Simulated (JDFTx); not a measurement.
# HgS (Fm-3m) in JDFTx: reference runs

How does HgS come out in PBE? The cell is run as given and disturbed.

Program: JDFTx 1.7.0 (patched build). These are calculated values, not measurements. Logs are shortened: lines on timing, memory, paths and dates and some standing lists are left out, and cuts for length are marked. The log counts tension as positive stress, the text compression.

### 1 The crystal as given

The structure is cubic, space group Fm-3m (No. 225). The conventional cell has a = 5.582 Å, b = 5.582 Å, c = 5.582 Å, α = 90.00°, β = 90.00°, γ = 90.00°. Hg (site symmetry m-3m) has 6 S at 2.79 Å as nearest neighbours. Around S (site symmetry m-3m) lie 6 Hg at 2.79 Å.

Measurements of this composition are mostly on another form, of space group No. 152.

### 2 Single point, PBE

HgS.in reads:

```
lattice \
    0.0000000000     5.2737815282     5.2737815282 \
    5.2737815282     0.0000000000     5.2737815282 \
    5.2737815282     5.2737815282     0.0000000000
coords-type Lattice
ion Hg     0.0000000000     0.0000000000     0.0000000000 1
ion S      0.5000000000     0.5000000000     0.5000000000 1

ion-species pseudo/Hg.upf
ion-species pseudo/S.upf
elec-cutoff 33 264
elec-ex-corr gga-PBE
kpoint-folding 8 8 8
elec-smearing Fermi 0.0018374661
elec-n-bands 19
electronic-SCF nIterations 100 energyDiffThreshold 1e-09
electronic-minimize nIterations 30 energyDiffThreshold 1e-7
converge-empty-states yes
forces-output-coords Cartesian

dump-name run.$VAR
dump End Ecomponents EigStats BandEigs Kpoints Forces Stress
```

Potentials or basis: PseudoDojo-SR-PBE-0.5-standard.

Command:

```
> jdftx -c 1 -i HgS.in -o HgS.out
```

Output:

```text
*************** JDFTx 1.7.0 (patched build) ***************

Input parsed successfully to the following command list (including defaults):
[... the input with its defaults ...]

---------- Setting up symmetries ----------

Found 48 point-group symmetries of the bravais lattice
Found 48 space-group symmetries with basis
Applied RMS atom displacement 0 bohrs to make symmetries exact.

---------- Initializing the Grid ----------
R =
[            0      5.27378      5.27378  ]
[      5.27378            0      5.27378  ]
[      5.27378      5.27378            0  ]
unit cell volume = 293.357
G =
[    -0.5957     0.5957     0.5957  ]
[     0.5957    -0.5957     0.5957  ]
[     0.5957     0.5957    -0.5957  ]
Minimum fftbox size, Smin = [  56  56  56  ]
Chosen fftbox size, S = [  56  56  56  ]

---------- Initializing tighter grid for wavefunction operations ----------
R =
[            0      5.27378      5.27378  ]
[      5.27378            0      5.27378  ]
[      5.27378      5.27378            0  ]
unit cell volume = 293.357
G =
[    -0.5957     0.5957     0.5957  ]
[     0.5957    -0.5957     0.5957  ]
[     0.5957     0.5957    -0.5957  ]
Minimum fftbox size, Smin = [  40  40  40  ]
Chosen fftbox size, S = [  40  40  40  ]

---------- Exchange Correlation functional ----------
Initalized PBE GGA exchange.
Initalized PBE GGA correlation.

---------- Setting up pseudopotentials ----------
Width of ionic core gaussian charges (only for fluid interactions / plotting) set to 0

Reading pseudopotential file 'pseudo/Hg.upf':
  'Hg' pseudopotential, 'PBE' functional
  Generated using ONCVPSP code by D. R. Hamann
  20 valence electrons, 4 orbitals, 7 projectors, 1001 radial grid points, with lMax = 3
    5S    l: 0   occupation:  2.0   eigenvalue: -4.343127
    5P    l: 1   occupation:  6.0   eigenvalue: -2.444413
    5D    l: 2   occupation: 10.0   eigenvalue: -0.362364
    6S    l: 0   occupation:  2.0   eigenvalue: -0.250516
  Core radius for overlap checks: 1.57 bohrs.

Reading pseudopotential file 'pseudo/S.upf':
  'S' pseudopotential, 'PBE' functional
  Generated using ONCVPSP code by D. R. Hamann
  6 valence electrons, 2 orbitals, 6 projectors, 1001 radial grid points, with lMax = 2
    3S    l: 0   occupation:  2.0   eigenvalue: -0.634163
    3P    l: 1   occupation:  4.0   eigenvalue: -0.257567
  Core radius for overlap checks: 1.43 bohrs.

Initialized 2 species with 2 total atoms.

Folded 1 k-points by 8x8x8 to 512 k-points.

---------- Setting up k-points, bands, fillings ----------
Reduced to 29 k-points under symmetry.
Computing the number of bands and number of electrons
Calculating initial fillings.
nElectrons:  26.000000   nBands: 19   nStates: 29

----- Setting up reduced wavefunction bases (one per k-point) -----
average nbasis = 2655.572 , ideal nbasis = 2656.203

---------- Setting up ewald sum ----------
Optimum gaussian width for ewald sums = 2.395260 bohr.
Real space sum over 1331 unit cells with max indices [  5  5  5  ]
Reciprocal space sum over 2197 terms with max indices [  6  6  6  ]

---------- Allocating electronic variables ----------
Initializing wave functions:  linear combination of atomic orbitals
Note: number of bands (19) exceeds available atomic orbitals (14)
Hg pseudo-atom occupations:   s ( 2 2 )  p ( 6 )  d ( 10 )
S pseudo-atom occupations:   s ( 2 )  p ( 4 )
	FillingsUpdate:  mu: +0.444972334  nElectrons: 26.000000
LCAOMinimize: Iter:   0  F: -166.2602550278445506  |grad|_K:  3.727e-03  alpha:  1.000e+00
	FillingsUpdate:  mu: +0.396183200  nElectrons: 26.000000
LCAOMinimize: Iter:   1  F: -166.2985412134682974  |grad|_K:  2.359e-04  alpha:  4.965e-01  linmin:  2.132e-01  cgtest: -9.823e-01
LCAOMinimize: 	Bad step direction: g.d > 0.
[... 9 lines of inner loops ...]
LCAOMinimize: Iter:   5  F: -166.2986900319770598  |grad|_K:  5.948e-07  alpha:  7.354e-01  linmin: -1.311e-05  cgtest:  4.157e-04
	FillingsUpdate:  mu: +0.398370502  nElectrons: 26.000000
LCAOMinimize: Iter:   6  F: -166.2986900331334255  |grad|_K:  4.841e-08  alpha:  6.242e-01  linmin:  7.313e-04  cgtest: -3.665e-03
LCAOMinimize: Converged (|Delta F|<1.000000e-06 for 2 iters).

-------- Electronic minimization -----------
Will mix electronic density at each iteration.
	FillingsUpdate:  mu: +0.398370502  nElectrons: 26.000000
	FillingsUpdate:  mu: +0.394524630  nElectrons: 26.000000
SCF: Cycle:  0   F: -166.348649965960107   dF: -4.996e-02   |Residual|: 7.347e-02   |deigs|: 1.118e-01
	FillingsUpdate:  mu: +0.380874100  nElectrons: 26.000000
SCF: Cycle:  1   F: -166.359289169857192   dF: -1.064e-02   |Residual|: 1.962e-02   |deigs|: 1.313e-02
	FillingsUpdate:  mu: +0.377048478  nElectrons: 26.000000
SCF: Cycle:  2   F: -166.359730903062399   dF: -4.417e-04   |Residual|: 5.770e-03   |deigs|: 2.574e-03
	FillingsUpdate:  mu: +0.376819185  nElectrons: 26.000000
SCF: Cycle:  3   F: -166.359747760497356   dF: -1.686e-05   |Residual|: 2.253e-03   |deigs|: 1.130e-03
	FillingsUpdate:  mu: +0.377008144  nElectrons: 26.000000
SCF: Cycle:  4   F: -166.359749789278482   dF: -2.029e-06   |Residual|: 4.220e-04   |deigs|: 4.274e-04
	FillingsUpdate:  mu: +0.377013880  nElectrons: 26.000000
SCF: Cycle:  5   F: -166.359750323398828   dF: -5.341e-07   |Residual|: 1.248e-04   |deigs|: 2.244e-04
	FillingsUpdate:  mu: +0.377042953  nElectrons: 26.000000
SCF: Cycle:  6   F: -166.359750488982286   dF: -1.656e-07   |Residual|: 5.317e-05   |deigs|: 1.455e-04
	FillingsUpdate:  mu: +0.377043743  nElectrons: 26.000000
SCF: Cycle:  7   F: -166.359750543134709   dF: -5.415e-08   |Residual|: 2.717e-05   |deigs|: 1.239e-04
	FillingsUpdate:  mu: +0.377048987  nElectrons: 26.000000
SCF: Cycle:  8   F: -166.359750563302413   dF: -2.017e-08   |Residual|: 1.550e-05   |deigs|: 1.310e-04
	FillingsUpdate:  mu: +0.377047906  nElectrons: 26.000000
SCF: Cycle:  9   F: -166.359750570398120   dF: -7.096e-09   |Residual|: 5.673e-06   |deigs|: 1.132e-04
	FillingsUpdate:  mu: +0.377047964  nElectrons: 26.000000
SCF: Cycle: 10   F: -166.359750572891869   dF: -2.494e-09   |Residual|: 6.205e-06   |deigs|: 1.110e-04
	FillingsUpdate:  mu: +0.377048300  nElectrons: 26.000000
SCF: Cycle: 11   F: -166.359750574077736   dF: -1.186e-09   |Residual|: 1.619e-06   |deigs|: 3.604e-04
	FillingsUpdate:  mu: +0.377048699  nElectrons: 26.000000
SCF: Cycle: 12   F: -166.359750574379774   dF: -3.020e-10   |Residual|: 4.676e-07   |deigs|: 2.672e-04
	FillingsUpdate:  mu: +0.377048677  nElectrons: 26.000000
SCF: Cycle: 13   F: -166.359750574538708   dF: -1.589e-10   |Residual|: 3.609e-07   |deigs|: 1.256e-04
SCF: Converged (|Delta E|<1.000000e-09 for 2 iters).

Setting wave functions to eigenvectors of Hamiltonian
Converging empty states (this may take a while): |deigs|: 7.920e-04

# Stress tensor in Cartesian coordinates [Eh/a0^3]:
[  2.53813e-05            0            0  ]
[            0  2.53813e-05            0  ]
[            0            0  2.53813e-05  ]

# Ionic positions in lattice coordinates:
ion Hg   0.000000000000000   0.000000000000000   0.000000000000000 1
ion S   0.500000000000000   0.500000000000000   0.500000000000000 1

# Forces in Cartesian coordinates:
force Hg  -0.000000000000000   0.000000000000000   0.000000000000000 1
force S   0.000000000000000   0.000000000000000   0.000000000000000 1

# Energy components:
   Eewald =     -107.1591487336668536
       EH =       46.8982214795819772
     Eloc =     -145.7630879205256349
      Enl =        7.6180933443181740
      Exc =      -30.7212778809329343
 Exc_core =       11.2619870037133456
       KE =       51.5057883006073780
-------------------------------------
     Etot =     -166.3594244069045374
       TS =        0.0003261676341845
-------------------------------------
        F =     -166.3597505745387082

IonicMinimize: Iter:   0  F: -166.359750574538708  |grad|_K:       -nan
IonicMinimize: None of the convergence criteria satisfied after 0 iterations.

#--- Lowdin population analysis ---
# oxidation-state Hg +1.012
# oxidation-state S -0.840

Dumping 'run.eigStats' ...
	eMin: -3.823518 at state 0 ( [ +0.000000 +0.000000 +0.000000 ] spin 0 )
	HOMO: +0.375386 at state 10 ( [ +0.000000 +0.125000 -0.250000 ] spin 0 )
	mu  : +0.377049
	LUMO: +0.378023 at state 9 ( [ +0.000000 +0.125000 -0.375000 ] spin 0 )
	eMax: +0.884198 at state 17 ( [ +0.000000 +0.375000 +0.375000 ] spin 0 )
	HOMO-LUMO gap: +0.002637
	Optical gap  : +0.039611 at state 9 ( [ +0.000000 +0.125000 -0.375000 ] spin 0 )
Done!
```

Run time: 58 s. Hardware: 1 thread of Intel Xeon Platinum 8488C (Sapphire Rapids), shared host; peak memory 0.12 GiB.

Results:

```
Free energy            : -4526.8794 eV
Pressure               : -0.7 GPa
Band gap on the k mesh : none (metal or under the smearing width)
Loewdin charges        : Hg +1.01; S -0.84 e
```

Caveat: the atomic charges don't sum to the cell's charge. Spin-orbit coupling is left out, which matters for the levels of Hg.

### 3 Single point, PBE (atoms moved at random, drawn with an rms of 0.05 Å)

HgS.in: that of step 2 with these lines changed.

```diff
@@ -5,4 +5,4 @@
 coords-type Lattice
-ion Hg     0.0000000000     0.0000000000     0.0000000000 1
-ion S      0.5000000000     0.5000000000     0.5000000000 1
+ion Hg    -0.0129160000     0.0057010000     0.0006570000 1
+ion S      0.5042100000     0.4931330000     0.5037080000 1
 
@@ -21,2 +21,2 @@
 dump-name run.$VAR
-dump End Ecomponents EigStats BandEigs Kpoints Forces Stress
+dump End Ecomponents EigStats BandEigs Kpoints Forces Stress ElecDensity Dtot KEdensity
```

Potentials or basis: PseudoDojo-SR-PBE-0.5-standard.

Command:

```
> jdftx -c 1 -i HgS.in -o HgS.out
```

Output:

```text
*************** JDFTx 1.7.0 (patched build) ***************

Input parsed successfully to the following command list (including defaults):
[... the input with its defaults ...]

---------- Setting up symmetries ----------

Found 48 point-group symmetries of the bravais lattice
Found 1 space-group symmetries with basis
Applied RMS atom displacement 0 bohrs to make symmetries exact.

---------- Initializing the Grid ----------
R =
[            0      5.27378      5.27378  ]
[      5.27378            0      5.27378  ]
[      5.27378      5.27378            0  ]
unit cell volume = 293.357
G =
[    -0.5957     0.5957     0.5957  ]
[     0.5957    -0.5957     0.5957  ]
[     0.5957     0.5957    -0.5957  ]
Minimum fftbox size, Smin = [  56  56  56  ]
Chosen fftbox size, S = [  56  56  56  ]

---------- Initializing tighter grid for wavefunction operations ----------
R =
[            0      5.27378      5.27378  ]
[      5.27378            0      5.27378  ]
[      5.27378      5.27378            0  ]
unit cell volume = 293.357
G =
[    -0.5957     0.5957     0.5957  ]
[     0.5957    -0.5957     0.5957  ]
[     0.5957     0.5957    -0.5957  ]
Minimum fftbox size, Smin = [  40  40  40  ]
Chosen fftbox size, S = [  40  40  40  ]

---------- Exchange Correlation functional ----------
Initalized PBE GGA exchange.
[... 75 lines left out ...]
	FillingsUpdate:  mu: +0.376855871  nElectrons: 26.000000
SCF: Cycle:  7   F: -166.359640829883659   dF: -5.039e-08   |Residual|: 2.492e-05   |deigs|: 1.379e-04
	FillingsUpdate:  mu: +0.376859655  nElectrons: 26.000000
SCF: Cycle:  8   F: -166.359640849703794   dF: -1.982e-08   |Residual|: 1.241e-05   |deigs|: 1.479e-04
	FillingsUpdate:  mu: +0.376859849  nElectrons: 26.000000
SCF: Cycle:  9   F: -166.359640856173939   dF: -6.470e-09   |Residual|: 4.030e-06   |deigs|: 1.368e-04
	FillingsUpdate:  mu: +0.376860099  nElectrons: 26.000000
SCF: Cycle: 10   F: -166.359640858934341   dF: -2.760e-09   |Residual|: 3.830e-06   |deigs|: 1.760e-04
	FillingsUpdate:  mu: +0.376860431  nElectrons: 26.000000
SCF: Cycle: 11   F: -166.359640859757633   dF: -8.233e-10   |Residual|: 9.923e-07   |deigs|: 1.188e-04
	FillingsUpdate:  mu: +0.376860630  nElectrons: 26.000000
SCF: Cycle: 12   F: -166.359640860137660   dF: -3.800e-10   |Residual|: 1.654e-06   |deigs|: 1.322e-04
SCF: Converged (|Delta E|<1.000000e-09 for 2 iters).

Setting wave functions to eigenvectors of Hamiltonian
Converging empty states (this may take a while):
EmptyStates: None of the convergence criteria satisfied.
|deigs|: 1.337e-03

# Stress tensor in Cartesian coordinates [Eh/a0^3]:
[  2.36479e-05 -6.45456e-07 -1.54664e-07  ]
[ -6.45456e-07  1.80501e-05  3.01575e-07  ]
[ -1.54664e-07  3.01575e-07  2.48839e-05  ]

# Ionic positions in lattice coordinates:
ion Hg  -0.012916000000000   0.005701000000000   0.000657000000000 1
ion S   0.504210000000000   0.493133000000000   0.503708000000000 1

# Forces in Cartesian coordinates:
force Hg  -0.000743495017413   0.001638340785200   0.000355565864590 1
force S   0.000746205053461  -0.001637065719116  -0.000355101610666 1

# Energy components:
   Eewald =     -107.1467923754046865
       EH =       46.9092258336662553
     Eloc =     -145.7871438290870003
      Enl =        7.6183243831995435
      Exc =      -30.7217129115754517
 Exc_core =       11.2619871423187750
       KE =       51.5068000649249385
-------------------------------------
     Etot =     -166.3593116919576289
       TS =        0.0003291681800213
-------------------------------------
        F =     -166.3596408601376595

IonicMinimize: Iter:   0  F: -166.359640860137660  |grad|_K:  1.059e-03
IonicMinimize: None of the convergence criteria satisfied after 0 iterations.

#--- Lowdin population analysis ---
# oxidation-state Hg +1.013
# oxidation-state S -0.841

Dumping 'run.eigStats' ...
	eMin: -3.823547 at state 0 ( [ +0.000000 +0.000000 +0.000000 ] spin 0 )
	HOMO: +0.375377 at state 154 ( [ +0.250000 -0.125000 +0.000000 ] spin 0 )
	mu  : +0.376861
	LUMO: +0.377568 at state 46 ( [ +0.125000 +0.125000 +0.500000 ] spin 0 )
	eMax: +0.883456 at state 165 ( [ +0.375000 +0.000000 +0.375000 ] spin 0 )
	HOMO-LUMO gap: +0.002191
	Optical gap  : +0.039254 at state 46 ( [ +0.125000 +0.125000 +0.500000 ] spin 0 )
WARNING: the last solve of the electrons (or of bands or displaced states from it) ended unconverged.
Done!
```

Run time: 8.1 min. Hardware: 1 thread of Intel Xeon Platinum 8488C (Sapphire Rapids), shared host; peak memory 0.71 GiB.

What came out:

| Property | Result |
| --- | --- |
| Free energy | -4526.8764 eV |
| Pressure | -0.7 GPa |
| Largest force | 0.094 eV/Å |
| Band gap on the k mesh | none (metal or under the smearing width) |
| Loewdin charges | Hg +1.01; S -0.84 e |

Forces on the atoms (eV/Å):
```
Hg  -0.038  0.084  0.018
S    0.038 -0.084 -0.018
```

Stress tensor (GPa, compression positive):
```
-0.70  0.02  0.00
 0.02 -0.53 -0.01
 0.00 -0.01 -0.73
```

Caveat: the atomic charges don't sum to the cell's charge; the empty levels aren't tightly converged.
